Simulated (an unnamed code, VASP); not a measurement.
**TlCl: VASP beside the unnamed code**

```
CELL_PARAMETERS angstrom
4.14072 0.00000 0.00000
0.00000 4.14072 0.00000
0.00000 0.00000 3.52728
ATOMIC_POSITIONS crystal
Tl 0.00000 0.00000 0.00000
Cl 0.50000 0.50000 0.50000
```

Change from the starting cell: strain +0.080 along x and y, -0.080 along z, atoms carried along.

Alike in both runs: task single point; functional LDA; k mesh 8 × 8 × 8; occupations gaussian, width 0.05 eV; no spin polarisation.

```csv
,VASP,unnamed code
version,VASP 6.6.1,unnamed code
potentials or method,"VASP PAW LDA potentials, release 64 (Tl_d, Cl)","scalar-relativistic, plane waves, PAW"
plane-wave cutoff (eV),520,420
valence electrons in the cell,20,20
```

The unnamed code gave:

| Property | Result |
| --- | --- |
| gap on the k mesh at the Fermi level (eV) | 1.43 |
| least direct gap on the mesh (eV) | 1.63 |
| pressure (GPa) | -4.3 |
| largest component of the traceless stress (GPa) | 2.97 |

Estimate VASP's values.

gap on the k mesh at the Fermi level (eV): 1.41; least direct gap on the mesh (eV): 1.61; pressure (GPa): -4.4; largest component of the traceless stress (GPa): 2.96.

Caveats: spin-orbit coupling is left out, which as a rule narrows the gap of such compounds by several tenths of an eV. A k mesh can miss the band edges.

Time and hardware:

- unnamed code: 2.5 s of wall time on 1 thread (processor not recorded), started by `dft run input.yaml --threads 1 --pin off --max-ram 1228MiB --backend cpu --events-out ev --progress --plain --runs-dir out`.

Each run was timed once on a shared host, so it is rough. A time includes anything else that the run computed. The unnamed code was a development build. These times show the scale of the cost.
